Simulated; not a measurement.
Space group Pm-3m (No. 221). a = 3.924 Å, b = 3.924 Å, c = 3.924 Å, α = 90.00°, β = 90.00°, γ = 90.00°
| atom | site | symmetry | x | y | z |
| --- | --- | --- | --- | --- | --- |
| Hf | 1a | m-3m | 0.0000 | 0.0000 | 0.0000 |
| Ir | 3c | 4/mm.m | 0.0000 | 0.5000 | 0.5000 |

Equation of state of this HfIr₃ structure (not necessarily the ground state), with shape and atoms relaxed at each volume where symmetry leaves them free. It has no gap at any of these volumes. Level of theory: DFT PBEsol, scalar-relativistic, plane waves, PAW.

Plane waves to 420 eV, a k mesh through Γ of 12×12×12 on the computed 4-atom cell and Gaussian smearing (0.10 eV); no spin polarisation.

```json
{"V (Å³/atom)": "14.195", "E − E(largest V) (meV/atom)": "11.78", "P (GPa)": "21.92"}
{"V (Å³/atom)": "14.648", "E − E(largest V) (meV/atom)": "-32.86", "P (GPa)": "10.02"}
{"V (Å³/atom)": "15.101", "E − E(largest V) (meV/atom)": "-46.59", "P (GPa)": "0.00"}
{"V (Å³/atom)": "15.555", "E − E(largest V) (meV/atom)": "-34.26", "P (GPa)": "-8.44"}
{"V (Å³/atom)": "16.008", "E − E(largest V) (meV/atom)": "0.00", "P (GPa)": "-15.54"}
```

Fit a third-order Birch–Murnaghan equation to E(V).

V0 = 15.10 Å³/atom, B0 = 306 GPa, B0' = 4.7.

Spin-orbit coupling is left out, which matters for the bands of heavy elements.

Cost: 5 runs of about 1.5 core-minutes in all, on Arm Neoverse V2 (shared hosts).